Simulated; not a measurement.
**MnCl$_{2}$ (R-3m)**

Method: DFT r2SCAN, scalar-relativistic, plane waves, PAW.

Plane waves to 500 eV, a k mesh through Γ of 9×9×9 on the computed 3-atom cell and Gaussian smearing (0.02 eV); collinear spin from starting moments 4.91 0 0 μB.

The structure is relaxed at this level of theory with its symmetry kept. Whether it is the stable form of this composition wasn't checked.

```cif
data_structure
_symmetry_space_group_name_H-M 'R-3m:H'
_symmetry_Int_Tables_number 166
_cell_length_a 3.6942
_cell_length_b 3.6942
_cell_length_c 18.1724
_cell_angle_alpha 90.000
_cell_angle_beta 90.000
_cell_angle_gamma 120.000
_cell_volume 214.78
loop_
_atom_site_label
_atom_site_type_symbol
_atom_site_symmetry_multiplicity
_atom_site_Wyckoff_symbol
_atom_site_fract_x
_atom_site_fract_y
_atom_site_fract_z
_atom_site_occupancy
Mn1 Mn 3 a 0.00000 0.00000 0.00000 1
Cl1 Cl 6 c 0.33333 0.66667 0.92391 1
```

| Property | Result |
| --- | --- |
| Space group | R-3m (No. 166) |
| Volume per atom | 23.86 Å³ |
| Formation energy from the elements' standard states (uncorrected) | -1.654 eV/atom |
| Generalised Kohn–Sham band gap | 2.84 eV, indirect from T to F |
| Löwdin character of the top 1 eV of the valence band | Mn 3d 49 %, Cl 3p 49 % |
| Löwdin character of the lowest 1 eV of the conduction band | Mn 3d 93 %, unprojected 4 % |
| Electron masses at the edge by Cartesian direction of the standard setting (m_e; degenerate bands sorted by energy; no spin-orbit coupling) | x: 1.6; y: 0.91; z: 2.9 |
| Hole masses at the edge by Cartesian direction of the standard setting (m_e; degenerate bands sorted by energy; no spin-orbit coupling) | x: 3.4, 0.61; y: 3.4, 0.61; z: 11, 11 |
| Bader charges (e) | Mn (1 in the cell) 1.43, Cl (2 in the cell) -0.72 |
| Total moment | 5.00 μB per cell |
| Site moments (μB; atoms counted from 1 over the whole cell) | Mn (atom 1) 4.46, Cl (atom 2) 0.10, Cl (atom 3) 0.10 |

The state reached may not be the lowest one. Each cell of MnCl2 holds layers, and where no dispersion correction was added their binding is poorly described.

Only this magnetic start was tried.

Timing: 10 of the runs behind this (inputs of 2 to 29 atoms) took 23 s to 5.1 min of wall time each (median 2.5 min), on 1 to 8 threads (processor not recorded). Of these: r2SCAN fixed-volume relaxation (4 runs), 2.4 to 2.6 min each on one thread; r2SCAN cell relaxation, 3.7 min on one thread. This isn't a like-for-like benchmark. The program was a development build.
